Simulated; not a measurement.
**Fe (Fmmm): spiral energies by the generalised Bloch theorem**

The geometry is a structure from the Materials Project, held fixed and not relaxed.

Functional, mesh and filling: LDA, 12×12×8 k mesh, Fermi–Dirac smearing of 0.08 eV. PAW means the program on its default frozen-core files; LAPW is all-electron LAPW. Site moments are integrated in spheres about the atoms, whose radii differ between the methods.

Input of the first run:

```yaml
crystal:
  lattice:
    - [1.7000753688, -1.7262356591, 0.0]
    - [1.7000753688, 1.7262356591, 0.0]
    - [0.0, 0.0, 3.7097032485]
  atoms:
    - { symbol: Fe, position: [0.5, 0.5, 0.5], spin: 1.4, spin_axis: [-1.0, 0.0, 0.0] }
    - { symbol: Fe, position: [0.0, 0.0, 0.0], spin: 1.4, spin_axis: [1.0, 0.0, 0.0] }
magnetization:
  noncollinear: true
  spin_spiral: { q: [0.0, 0.0, 0.0] }
kpoints:
  mp_grid: { grid: [12, 12, 8] }
scf:
  occupations: { method: fermi_dirac, width: 0.08 }
  lower_state_search: "off"
hamiltonian:
  xc: lda
  pseudopotentials: { kind: paw }
output:
  eigenvalues: false
```

Command: `dft run input.yaml --threads 2 --pin off --max-ram 5120MiB --backend cpu --events-out ev --progress --plain --runs-dir out`

The input for «spiral at 0.167 of the way from Γ to Y» by LAPW differs from it in these lines, output keys apart:

```diff
-  spin_spiral: { q: [0.0, 0.0, 0.0] }
+  spin_spiral: { q: [-0.0833333333, 0.0833333333, 0.0] }
-  mp_grid: { grid: [12, 12, 8] }
+  mp_grid: { grid: [12, 12, 8], shift: [0.5, 0.5, 0.0] }
-  pseudopotentials: { kind: paw }
+  pseudopotentials: { kind: all_electron, lapw: { basis_error: 0.0005 } }
```

Flat spirals without spin–orbit coupling: moments start in the xy plane and turn about z by q·R from cell to cell, and their directions inside a cell are free. q runs from Γ to Y = (-0.500, 0.500, 0.000) in reciprocal cell vectors. Energies count from each method's run at q = 0. Each q is a vector of the k mesh, and the mesh is shifted by q/2 where needed, so that both spin components are sampled on the same points as at q = 0.

```json
{"fraction of Γ–Y": "0.000", "q (1/Å)": "0.000", "ΔF PAW (meV/cell)": "0.0", "ΔF LAPW (meV/cell)": "0.0", "largest moment, PAW (μB)": "1.38"}
{"fraction of Γ–Y": "0.167", "q (1/Å)": "0.303", "ΔF PAW (meV/cell)": "+5.8", "ΔF LAPW (meV/cell)": "+6.0", "largest moment, PAW (μB)": "1.37"}
{"fraction of Γ–Y": "0.333", "q (1/Å)": "0.607", "ΔF PAW (meV/cell)": "+32.9", "ΔF LAPW (meV/cell)": "+33.4", "largest moment, PAW (μB)": "1.33"}
{"fraction of Γ–Y": "0.500", "q (1/Å)": "0.910", "ΔF PAW (meV/cell)": "+70.1", "ΔF LAPW (meV/cell)": "–", "largest moment, PAW (μB)": "?"}
{"fraction of Γ–Y": "0.667", "q (1/Å)": "1.213", "ΔF PAW (meV/cell)": "+81.8", "ΔF LAPW (meV/cell)": "–", "largest moment, PAW (μB)": "1.12"}
{"fraction of Γ–Y": "0.833", "q (1/Å)": "1.517", "ΔF PAW (meV/cell)": "+90.1", "ΔF LAPW (meV/cell)": "–", "largest moment, PAW (μB)": "?"}
{"fraction of Γ–Y": "1.000", "q (1/Å)": "1.820", "ΔF PAW (meV/cell)": "+99.1", "ΔF LAPW (meV/cell)": "–", "largest moment, PAW (μB)": "0.85"}
```

**Question.** Give the missing entry: row "0.833", column "largest moment, PAW (μB)".

**Answer.** 0.95.

**Question.** What belongs in the row "0.500", column "largest moment, PAW (μB)"?

**Answer.** 1.23.

q = 0 is the lowest point of the line, so the state at q = 0 is stable against these spirals.

The PAW files were made with PBE; the program remakes their cores once for the run's functional and then keeps them frozen. The runs typed with the search for lower states off end where their start leads. The magnetic state is the one that this cell and start allow. It needn't be the compound's measured order, which may need a larger cell or be absent.

Cost: 10 timed runs behind this (inputs of 2 atoms) needed 41 s to 7.9 min of wall time each (median 1.7 min), on 2 threads of Arm Neoverse V1. The hosts were shared with other jobs. The program was a development build.
